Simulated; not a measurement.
A crystal relaxed with r2SCAN in a plane-wave code has space group P6_3/m (No. 176) and a = 4.852 Å, c = 9.812 Å.

| atom | site | x | y | z |
| --- | --- | --- | --- | --- |
| Ba | 2b | 0.0000 | 0.0000 | 0.0000 |
| Zn | 2c | 0.3333 | 0.6667 | 0.2500 |
| Xx | 2d | 0.6667 | 0.3333 | 0.2500 |
| O | 6h | 0.6223 | 0.7260 | 0.7500 |
| F | 4f | 0.6667 | 0.3333 | 0.9543 |

With r2SCAN the valence top lies at k = (0.083, 1/4, 0.354) and the conduction bottom at Γ, 5.78 eV higher; the smallest vertical gap, at Γ, is 5.79 eV. Least and direct gap differ so little that the kind isn't settled. HSE06 gives an indirect gap of 7.15 eV, from M to Γ; the least direct gap is 7.20 eV at Γ. Meshes: r2SCAN 6×6×4, HSE06 6×6×2. r2SCAN's ε∞ is 2.9 along x and y, 2.6 along z.

Problem. Which element is Xx?
A. Si
B. C
C. Sn
D. Ge

Solution. B. Xx is C: a 16-atom cell of BaZnCO3F2 (P6_3/m) from a materials database. Ba has 6 F at 2.84 Å and 6 O at 2.95 Å; Zn has 2 F at 2.00 Å and 3 O at 2.02 Å; C has 3 O at 1.28 Å; O has 1 C at 1.28 Å and 1 Zn at 2.02 Å and 2 Ba at 2.95 Å; F has 1 Zn at 2.00 Å and 3 Ba at 2.84 Å.

The values are computed, spin-unpolarised, and not measurements.

The runs are scalar-relativistic, without spin-orbit coupling.

Where an edge lies off the special points, it is a point of the mesh or the k point where a search put PBE's edge or least direct gap, reused for the other functionals, whose own edges may lie a little apart.

Coordinates of k points refer to the reciprocal vectors of the primitive cell of the runs.

The meshes of the hybrids are coarse, so their gaps aren't converged to the digits shown.

For a response run the program warns that the ground state's bands aren't all converged, so ε∞ carries an extra error.

Time and hardware: 7 timed runs behind this (inputs of 16 atoms) needed 3.4 s to 3 min of wall time each (median 28 s), on one NVIDIA H100 GPU, with 2 threads of AMD EPYC 7R13 (Zen 3). Of these: PBE band structure, 3.4 s; r2SCAN single point, 3.5 s; r2SCAN relaxation, 9.8 s; PBE relaxation, 28 s; HSE06 single point, 2.1 min. The times give a sense of scale, and aren't a controlled comparison. The hosts were shared with other jobs. The program was a development build.
